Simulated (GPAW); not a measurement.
A run of GPAW 26.7.0 is set up as follows.

The input run.py:

```python
from ase.dft.bandgap import bandgap
from ase.io import read, write
from ase.units import Bohr, GPa
from gpaw import GPAW, PW
from gpaw.elf import elf_from_dft_calculation

atoms = read('POSCAR')
atoms.set_initial_magnetic_moments([5.0, 1.0, 0.0, 0.0])

calc = GPAW(mode=PW(800),
            xc='PBE',
            kpts={'size': (7, 7, 7), 'gamma': True},
            occupations={'name': 'methfessel-paxton', 'order': 0, 'width': 0.028999999999999998},
            nbands=39,
            convergence={'density': 1e-05, 'energy': 1e-05},
            maxiter=150,
            txt='gpaw.txt')
atoms.calc = calc
energy = atoms.get_potential_energy()
forces = atoms.get_forces()
stress = atoms.get_stress()
calc.write('gs.gpw')
write('result.traj', atoms)
print(f'Energy: {energy:.6f} eV')
print('Forces (eV/A):')
print(forces.round(4))
print('Stress (GPa):', (stress / GPa).round(3))
print('Moments:', calc.get_magnetic_moments().round(3))
print('Fermi level:', round(calc.get_fermi_level(), 4), 'eV')
print(f'Gap: {bandgap(calc)[0]:.4f} eV, direct: {bandgap(calc, direct=True)[0]:.4f} eV')

# fields on the real-space grid
write('density.cube', atoms, data=calc.get_pseudo_density() * Bohr**3)
write('potential.cube', atoms, data=calc.get_electrostatic_potential())
write('spin.cube', atoms, data=(calc.get_pseudo_density(spin=0) - calc.get_pseudo_density(spin=1)) * Bohr**3)
write('elf.cube', atoms, data=elf_from_dft_calculation(calc).data)
```

POSCAR

```
SmNiC2
1.0
    3.7546733400      0.0000000000      0.0000000000
    0.0000000000      2.2501404000      3.0249769100
    0.0000000000     -2.2501404000      3.0249769100
Sm Ni C
1 1 2
Direct
    0.0000000000      0.0004010700      0.0004010700
    0.5000000000      0.6113575600      0.6113575600
    0.5000000000      0.1501371400      0.4531042400
    0.5000000000      0.4531042400      0.1501371400
```

Potentials or basis: GPAW PAW data sets (gpaw-data 1.2.1), pw.

The run is started by

```bash
$ OMP_NUM_THREADS=1 python run.py
```

Problem. What does it give for the pressure?

Solution. 4.8 GPa.

Problem. Predict the net moment.

Solution. 5.84 μB per cell.

Problem. Predict the largest force.

Solution. 0.473 eV/Å.

Forces in eV/Å, atoms in the order of the input:
```
Sm   0.000  0.000 -0.144
Ni   0.000  0.000 -0.017
C    0.000  0.466  0.081
C    0.000 -0.466  0.081
```

Caveat: one-centre terms of the f shell are cut off; the magnetic or orbital state may not be the lowest; the stock nickel data set gives pressures a few GPa off other programs; spin-orbit coupling is left out, which moves the levels of the heavy elements; without U or exact exchange the f levels are misplaced, which can close gaps and shift moments and volumes. The state reached can hang on the start; a lower one may exist.

The PBE single point behind this (4 atoms in its input) took 6.4 min of wall time on one thread of Arm Neoverse V1. The host was shared with other jobs, which can slow a run.
